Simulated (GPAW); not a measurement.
The system is TiO2.

```
Ti O
1.0
     4.59984    0.00000    0.00000
     0.00000    4.59984    0.00000
     0.00000    0.00000    2.95921
Ti O
2 4
Direct
  0.00000 0.00000 0.50000
  0.50000 0.50000 0.00000
  0.30432 0.30432 0.50000
  0.19568 0.80432 0.00000
  0.80432 0.19568 0.00000
  0.69568 0.69568 0.50000
```

The cell is a database's computed one.

```yaml
Program: GPAW 26.7.0
Task: relaxation of cell and atoms
Functional: RPBE
Dispersion: D3
Potentials_or_basis: the program's PAW data sets (release 1.2.1) made for this functional
Cutoff: 800 eV
Basis: pw
k_mesh: 4 × 4 × 6
Occupations: fermi-dirac, width 0.05 eV
Spin: no spin polarisation
```

At the start: pressure 5.8 GPa; volume 10.44 Å³/atom.

Task: Where does the relaxation end?

Result: Over 10 steps the energy falls by 5.3 meV/atom and the volume is 10.70 Å³/atom (+2.5 %); space group P4_2/mnm (No. 136, to 0.05 Å).

The path:
```tsv
step	energy change (eV)	largest force (eV/Å)	pressure (GPa)	volume (Å³)
1	0.0000	0.1000	5.85	62.61
2	-0.0067	0.0560	5.09	62.78
3	-0.0273	0.1332	0.89	63.82
4	-0.0290	0.1171	0.42	63.97
5	-0.0314	0.0326	-0.20	64.22
6	-0.0316	0.0011	-0.11	64.21
7	-0.0316	0.0102	-0.01	64.20
8	-0.0317	0.0193	0.10	64.18
9	-0.0318	0.0243	0.19	64.17
10	-0.0320	0.0164	0.16	64.19
```

Final structure:
```
Ti O
1.0
     4.64461    0.00000    0.00000
     0.00000    4.64461    0.00000
     0.00000    0.00000    2.97535
Ti O
2 4
Direct
  0.00000 0.00000 0.50000
  0.50000 0.50000 0.00000
  0.30459 0.30459 0.50000
  0.19541 0.80459 0.00000
  0.80459 0.19541 0.00000
  0.69541 0.69541 0.50000
```

Caveat: the k mesh is coarse; the real-space grid changes only in steps as the cell moves.

Timing: the RPBE+D3 cell relaxation behind this (6 atoms in its input) took 5.1 min of wall time on one thread of AMD EPYC 7B13 (Zen 3). The host was shared with other jobs.
